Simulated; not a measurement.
**Li6TeO6: which input changes reach the field gradients?**

Cell: an entry of the Crystallography Open Database (COD), taken as it stands.

Space group R-3:H (No. 148); a = 7.9199, c = 6.9644 Å, γ = 120.00°.

```csv
site,Wyckoff,site symmetry,x,y,z
Li,18f,1,0.2669,0.2367,0.3243
Te,3a,-3.,0.0000,0.0000,0.0000
O,18f,1,0.4441,0.1727,0.4925
```

One atom of each set is listed; the run and its k-mesh use a cell of 13 atoms with edges of 5.13, 5.13, 5.13 Å.

Reference run. Computed with an electronic-structure code: DFT, PBE, plane waves and PAW, scalar-relativistic, 420 eV cutoff, Γ-centred 5×5×5 k-points, Fermi–Dirac smearing 0.02 eV.

It gives V_zz (10²¹ V/m²) O 10.15 (η 0.10), Te 0.65 (η 0.00), Li -0.18 (η 0.21). Each of these runs changes the input as listed (caps on SCF iterations aside):

A. scf.algorithm: not typed → direct_min
B. basis.ecutwfc: not typed → 40 Ry/bohr

Task: How does each run end, and how far do the gradients move?

Result: 

```json
{"run": "A", "O V_zz (η)": "10.15 (0.10)", "Te V_zz (η)": "0.65 (0.00)", "Li V_zz (η)": "-0.18 (0.21)", "largest change of a gradient tensor, all atoms": "0.00", "note": "converged"}
{"run": "B", "O V_zz (η)": "–", "Te V_zz (η)": "–", "Li V_zz (η)": "–", "largest change of a gradient tensor, all atoms": "–", "note": "refused: unknown unit factor `Ry/bohr`"}
```

Run A, the only one that finished, moves no gradient tensor by more than 0.01. Run B holds a cutoff in the wrong unit.

On the reference run: At this cell the principal stresses reach 5 GPa in size with PBE, which can matter for small gradients. The largest force is 0.7 eV/Å, so the atoms aren't at the calculated equilibrium and relaxing them would move these values. Without spin–orbit coupling the gradients at and beside Te can be off by some per cent, at some sites by more. With these PAW files V_zz is typically within 2 to 3 % of all-electron values, but misses above 10 % occur on Li.
